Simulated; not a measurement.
Crystal: GdZn.

```
CELL_PARAMETERS angstrom
3.61800 0.00000 0.00000
0.00000 3.61800 0.00000
0.00000 0.00000 3.61800
ATOMIC_POSITIONS crystal
Gd 0.00000 0.00000 0.00000
Zn 0.50000 0.50000 0.50000
```

Base run:

* Program: an electronic-structure code
* Functional: LDA
* Potentials or basis: all-electron LAPW, scalar-relativistic
* Cutoff: 197 eV
* Density cutoff: 789 eV
* Basis error allowed: 0.001 eV/atom
* k mesh: 7 × 7 × 7
* Occupations: fermi-dirac, width 0.05 eV
* Spin: collinear spin, ferromagnetic start
* Starting moments: [7.0, 0.0] μB

Its results: pressure -6.0 GPa; net moment 7.34 μB per cell; site moments Gd +7.16; Zn +0.04 μB.

Question: After a change of settings the same cell gave: pressure -3.7 GPa; net moment 7.43 μB per cell; site moments Gd +7.12; Zn +0.03 μB. Which change was it?
A. functional from LDA to PBEsol; k mesh from 7 × 7 × 7 to 5 × 5 × 5
B. functional from LDA to PBEsol; potentials or basis from all-electron LAPW, scalar-relativistic to all-electron PAW datasets made for the crystal
C. functional from LDA to PBEsol; potentials or basis from all-electron LAPW, scalar-relativistic to all-electron LAPW, non-relativistic
D. functional from LDA to r2SCAN

Answer: B.

Caveats: an open f shell can end in a state above the lowest.

Not every run made on this cell is shown here.

Wall time of the runs with 2 atoms in the input: PBEsol single point, 17 s; LDA band structure, 25 s; r2SCAN band structure, 42 s; PBEsol band structure (4 runs), 37 to 54 s each. They ran on 2 threads of various Arm Neoverse and Intel Xeon processors. The times give a sense of scale, and aren't a controlled comparison. The hosts were shared, so the times are rough. The program was a development build.
